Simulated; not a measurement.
Input, command and steps of a relaxation.

```yaml
crystal:
  lattice:
    - [3.6097046389, 0.0, 0.0]
    - [0.0, 3.6097046389, 0.0]
    - [0.0, 0.0, 3.6097046389]
  atoms:
    - { symbol: Fe, position: [0.0, 0.0, 0.0], spin: 4.04 }
    - { symbol: Li, position: [0.5, 0.5, 0.5] }
    - { symbol: F, position: [0.0, 0.5, 0.5] }
    - { symbol: F, position: [0.5, 0.5, 0.0] }
    - { symbol: F, position: [0.5, 0.0, 0.5] }
basis:
  ecutwfc: 420
kpoints:
  mp_grid: { grid: [10, 10, 10] }
hamiltonian:
  xc: pbe
scf:
  occupations: { method: gaussian, width: 0.1 }
output:
  forces: true
  stress: true
  eigenvalues: true
  populations: true
  write_density: true
  write_potential: true
  elf: true
  volumetric_format: npy
magnetization:
  spin_polarized: true
relax:
  adjacent_minimum: "off"
  f_tol: 0.01
  max_steps: 60
  cell: { stress_tol: 0.1 }
```

```bash
dft run input.yaml --threads 2 --pin off --max-ram 5120MiB --backend cpu --events-out ev --progress --plain --runs-dir out
```

Computed with DFT PBE, scalar-relativistic, plane waves, PAW.

Of 6 frames 6 are shown, positions in Å and forces in eV/Å; the SCF threshold varies from step to step. Steps run on the plane waves of an earlier cell, with a Pulay correction in the pressure. The basis is chosen afresh for the last frame, the zero of the energies, and at times for earlier ones too; energy and pressure step there, also at an unchanged geometry.

```xyz
5
Lattice="3.6097 0.0000 0.0000 0.0000 3.6097 0.0000 0.0000 0.0000 3.6097" Properties=species:S:1:pos:R:3:forces:R:3 pbc="T T T" step=1 free_energy_over_end_meV_per_atom=1.97 pressure_GPa=2.56
Fe    0.0000    0.0000    0.0000    0.0000    0.0000    0.0000
Li    1.8049    1.8049    1.8049    0.0000    0.0000    0.0000
F     0.0000    1.8049    1.8049    0.0000    0.0000    0.0000
F     1.8049    1.8049    0.0000    0.0000    0.0000    0.0000
F     1.8049    0.0000    1.8049    0.0000    0.0000    0.0000
5
Lattice="3.6245 0.0000 0.0000 0.0000 3.6245 0.0000 0.0000 0.0000 3.6245" Properties=species:S:1:pos:R:3:forces:R:3 pbc="T T T" step=2 free_energy_over_end_meV_per_atom=1.23 pressure_GPa=1.21
Fe    0.0000    0.0000    0.0000    0.0000    0.0000    0.0000
Li    1.8122    1.8122    1.8122    0.0000    0.0000    0.0000
F     0.0000    1.8122    1.8122    0.0000    0.0000    0.0000
F     1.8122    1.8122    0.0000    0.0000    0.0000    0.0000
F     1.8122    0.0000    1.8122    0.0000    0.0000    0.0000
5
Lattice="3.6379 0.0000 0.0000 0.0000 3.6379 0.0000 0.0000 0.0000 3.6379" Properties=species:S:1:pos:R:3:forces:R:3 pbc="T T T" step=3 free_energy_over_end_meV_per_atom=1.37 pressure_GPa=0.03
Fe    0.0000    0.0000    0.0000    0.0000    0.0000    0.0000
Li    1.8190    1.8190    1.8190    0.0000    0.0000    0.0000
F     0.0000    1.8190    1.8190    0.0000    0.0000    0.0000
F     1.8190    1.8190    0.0000    0.0000    0.0000    0.0000
F     1.8190    0.0000    1.8190    0.0000    0.0000    0.0000
5
Lattice="3.6379 0.0000 0.0000 0.0000 3.6379 0.0000 0.0000 0.0000 3.6379" Properties=species:S:1:pos:R:3:forces:R:3 pbc="T T T" step=4 free_energy_over_end_meV_per_atom=0.05 pressure_GPa=0.30
Fe    0.0000    0.0000    0.0000    0.0000    0.0000    0.0000
Li    1.8190    1.8190    1.8190    0.0000    0.0000    0.0000
F     0.0000    1.8190    1.8190    0.0000    0.0000    0.0000
F     1.8190    1.8190    0.0000    0.0000    0.0000    0.0000
F     1.8190    0.0000    1.8190    0.0000    0.0000    0.0000
5
Lattice="3.6413 0.0000 0.0000 0.0000 3.6413 0.0000 0.0000 0.0000 3.6413" Properties=species:S:1:pos:R:3:forces:R:3 pbc="T T T" step=5 free_energy_over_end_meV_per_atom=0.17 pressure_GPa=0.03
Fe    0.0000    0.0000    0.0000    0.0000    0.0000    0.0000
Li    1.8207    1.8207    1.8207    0.0000    0.0000    0.0000
F     0.0000    1.8207    1.8207    0.0000    0.0000    0.0000
F     1.8207    1.8207    0.0000    0.0000    0.0000    0.0000
F     1.8207    0.0000    1.8207    0.0000    0.0000    0.0000
5
Lattice="3.6413 0.0000 0.0000 0.0000 3.6413 0.0000 0.0000 0.0000 3.6413" Properties=species:S:1:pos:R:3:forces:R:3 pbc="T T T" step=6 free_energy_over_end_meV_per_atom=0.00 pressure_GPa=0.04
Fe    0.0000    0.0000    0.0000    0.0000    0.0000    0.0000
Li    1.8207    1.8207    1.8207    0.0000    0.0000    0.0000
F     0.0000    1.8207    1.8207    0.0000    0.0000    0.0000
F     1.8207    1.8207    0.0000    0.0000    0.0000    0.0000
F     1.8207    0.0000    1.8207    0.0000    0.0000    0.0000
```

The run took 50 s on 2 threads of Intel(R) Xeon(R) Platinum 8375C CPU @ 2.90GHz (Ice Lake), with other jobs on the host, peak memory 0.47 GiB.

The cell holds one magnetic atom, so it can only be ferromagnetic; an antiferromagnetic order may lie lower.